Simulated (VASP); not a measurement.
Here is a VASP 6.6.1 calculation.

Contents of INCAR:

```
AGGAC = 1.0 ; AGGAX = 1.0
ALDAC = 0.0 ; ALDAX = 1.0
ALGO = Normal ; EDIFF = 1E-6
ENCUT = 600 ; GGA = B5
ICORELEVEL = 1 ; ISIF = 2
ISMEAR = 0 ; IVDW = 13
LASPH = True ; LCHARG = False
LREAL = False ; LWAVE = False
NELM = 60 ; PREC = Accurate
SIGMA = 0.05 ; VDW_A1 = 0.44488865
VDW_A2 = 4.0933009 ; VDW_S6 = 1.0
VDW_S8 = 2.34076671
```

The input KPOINTS:

```
k-points
0
Gamma
  4 4 6
```

The input POSCAR:

```
K2PdBr4
7.409
    1.000000000000      0.000000000000      0.000000000000
    0.000000000000      1.000000000000      0.000000000000
    0.000000000000      0.000000000000      0.581589958159
Pd Br K
1 4 2
Direct
    0.0000000000      0.0000000000      0.0000000000
    0.2332300000      0.7667700000      0.0000000000
    0.7667700000      0.7667700000      0.0000000000
    0.7667700000      0.2332300000      0.0000000000
    0.2332300000      0.2332300000      0.0000000000
    0.0000000000      0.5000000000      0.5000000000
    0.5000000000      0.0000000000      0.5000000000
```

Potentials or basis: VASP PAW PBE potentials, release 64 (Pd_sv_GW, Br_GW, K_sv_GW).

Launch:

```console
$ cat potpaw_PBE.64/Pd_sv_GW/POTCAR potpaw_PBE.64/Br_GW/POTCAR potpaw_PBE.64/K_sv_GW/POTCAR > POTCAR
$ mpirun -np 1 vasp_std > vasp.out
```

(1) What does it give for the dispersion energy per atom?

(2) What does it give for the largest force?

(3) Predict the band gap on the k mesh.

(4) Estimate the pressure.

Results:

(1) -0.314 eV.

(2) 0.610 eV/Å.

(3) 1.21 eV, indirect (least direct gap 1.24 eV).

(4) 1.2 GPa.

Caveat: the PAW data sets were made with another functional, which shifts forces and pressure a little.

Run time: the VASP run behind this (7 atoms in its input) needed 6.9 min of wall time on one MPI rank of AMD EPYC 7R43 (Zen 3). The host was shared with other jobs.
